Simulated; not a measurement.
Runs of the program on SnAs. Symmetry: Fm-3m, No. 225, cubic system. Conventional cell: a = 5.681 Å, b = 5.681 Å, c = 5.681 Å, α = 90.00°, β = 90.00°, γ = 90.00°. Around Sn (site symmetry m-3m) lie 6 As at 2.84 Å. Around As (site symmetry m-3m) lie 6 Sn at 2.84 Å.

| task | level | cell | cutoff (eV) | q mesh | points for each segment of the path | gap on the mesh (eV) | V0 of scaled cells (Å³/atom) | B0 (GPa) |
| --- | --- | --- | --- | --- | --- | --- | --- | --- |
| equation of state | RPBE+D4 | as given | 420 | - | - | - | 23.07 | 73 |
| phonons | PBEsol | as given | 420 | 2 × 2 × 2 | 8 | none | - | - |
| equation of state | LDA | as given | 420 | - | - | - | 22.81 | (a) |
| relaxation of cell and atoms | r2SCAN+D3(BJ) | relaxed | 500 | - | - | none | - | - |

Alike in all rows: potentials or basis built-in PAW; no spin polarisation; k mesh 8 × 8 × 8; smearing fermi-dirac 0.05 eV.

Q: Estimate the missing entries.

A: (a) 75.

Caveats: the PAW data sets come from PBE, with cores solved anew for the run's functional, which leaves a small shift of forces and pressure (some runs); the potentials were made for another functional, which shifts forces and pressure (some runs); the plane-wave basis is chosen anew once the cell has moved, so the energies of steps on either side of that aren't comparable (some runs); pairwise dispersion overbinds metals, which lowers pressure and volume (some runs); the dispersion damping was fitted for another functional or another form of the correction (some runs).

A k mesh can miss the band edges, and the runs leave out spin-orbit coupling on As, Sn.

A gap of «none» marks a metal or a gap under the smearing width.

Runs at the PBE level aren't shown here.

Wall time of the runs: r2SCAN+D3(BJ) cell relaxation (2 atoms), 8 s; LDA equation of state (2 atoms), 8.3 s; RPBE+D4 equation of state (2 atoms), 8.3 s; PBEsol phonon run, 39 s. They ran on 2 threads of Arm Neoverse V1. Launch command of the longest: `dft run input.yaml --threads 2 --pin off --max-ram 5120MiB --backend cpu --events-out ev --progress --plain --runs-dir out`. The times give a sense of scale, and aren't a controlled comparison. The hosts were shared with other jobs. The program was a development build.
